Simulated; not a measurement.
All numbers below come from DFT PBE, scalar-relativistic, plane waves, PAW. All cells share a 420 eV cutoff and Γ-centred k meshes spaced about 0.3 Å⁻¹ or finer (0.25 for metals, 2π included). No spin polarisation. Cell and atoms relax within the symmetry of the start, first on a coarse mesh.

One candidate of a structure search for ZrB₂ was a cell proposed by chemical analogy (I4_1/amd), with a guessed size:

Space group I4_1/amd:1 (No. 141). a = 3.290 Å, b = 3.290 Å, c = 11.430 Å, α = 90.00°, β = 90.00°, γ = 90.00°
```csv
atom,site,symmetry,x,y,z
Zr,4a,-4m2,0.0000,0.5000,0.2500
B,8e,2mm.,0.5000,0.0000,0.3340
```

Q: What does it relax into?

A: It goes from I4_1/amd at 10.3 Å³/atom to I4_1/amd at 10.3 Å³/atom, and is of the ThSi2 type. Conventional cell: a = 3.336 Å, c = 11.078 Å. Around Zr lie 12 B at 2.50–2.53 Å; B has 3 B at 1.81–1.92 Å and 6 Zr at 2.50–2.53 Å.

```xyz
6
Lattice="-1.6681 1.6681 5.5390 1.6681 -1.6681 5.5390 1.6681 1.6681 -5.5390" Properties=species:S:1:pos:R:3 pbc="T T T"
Zr    0.0000    1.6681    2.7695
Zr    0.0000    0.0000    0.0000
B     1.6681    0.0000    3.6769
B     0.0000    0.0000    4.6316
B     0.0000    0.0000    6.4464
B     1.6681    0.0000    1.8621
```

Q: How far does this end lie above the lowest ZrB₂ cell of the search, and what is that cell?

A: It lies 58 meV/atom above the lowest cell, into which a cell as deposited in COD also relaxes. That cell is of the AlB2 type. Space group P6/mmm (No. 191), hexagonal, a = 3.171 Å, c = 3.543 Å. Zr has 12 B at 2.55 Å and 6 Zr at 3.17 Å; B is surrounded by 3 B at 1.83 Å and 6 Zr at 2.55 Å. Counting B atoms around Zr (those within 1.25 times the shortest such distance or 1.15 times the sum of covalent radii, 1.27 where that leaves under three), the guess's end and the lowest cell both have Zr 12. The guess's end holds B–B bonds in all directions (shortest 1.81 Å); the lowest cell holds B–B nets (shortest 1.83 Å). The lowest cell has 10.3 Å³/atom and no gap on its mesh; the guess's end has none either.

The zero gap of I4_1/amd may come from the functional, which often closes small gaps, or the cell may be a true semimetal. Trial moments fell under 0.15 μB along the way in I4_1/amd; another start might hold them. The guess's end is held by its symmetry and can be a saddle point. Forms with larger cells weren't tried and may lie lower. Some candidate types were left out of the draw beforehand, so a known form may be missing.

The search favours the AlB2-type structure, the known form of ZrB₂, and puts the ThSi2-type cell 58 meV/atom higher. Neither density nor local coordination separates the two: both have 10.3 Å³/atom, 12 B around Zr and three-connected boron, and the Zr–B contacts are even slightly shorter in the ThSi2 type. The difference therefore probably lies in how the boron network is joined.

Electron transfer from Zr makes boron carbon-like and favours trigonal sp² bonding. Flat nets let the remaining p orbitals form a continuous π system that also mixes with Zr d states. In the ThSi2 type, neighbouring trigonal units are twisted against each other across the bonds along c, which interrupts this π overlap. Yet those links are the short ones at 1.81 Å, while the bonds within the zigzag chains stretch to 1.92 Å. This suggests that fitting the chains to the Zr spacing adds strain. The energy difference alone doesn't separate that strain from the lost π bonding.

Wall-clock times, where recorded: PBE cell relaxation (4 runs, 3 to 6 atoms), 12 s to 1.7 min each; PBE single point (6 atoms), 20 s. They ran on one thread of Arm Neoverse V2. Launch command: `dft run input.yaml --threads 1 --pin off --max-ram 2560MiB --backend cpu --events-out ev --progress --plain --runs-dir out`. The times give a sense of scale, and aren't a controlled comparison. The hosts were shared, and the program was a development build.
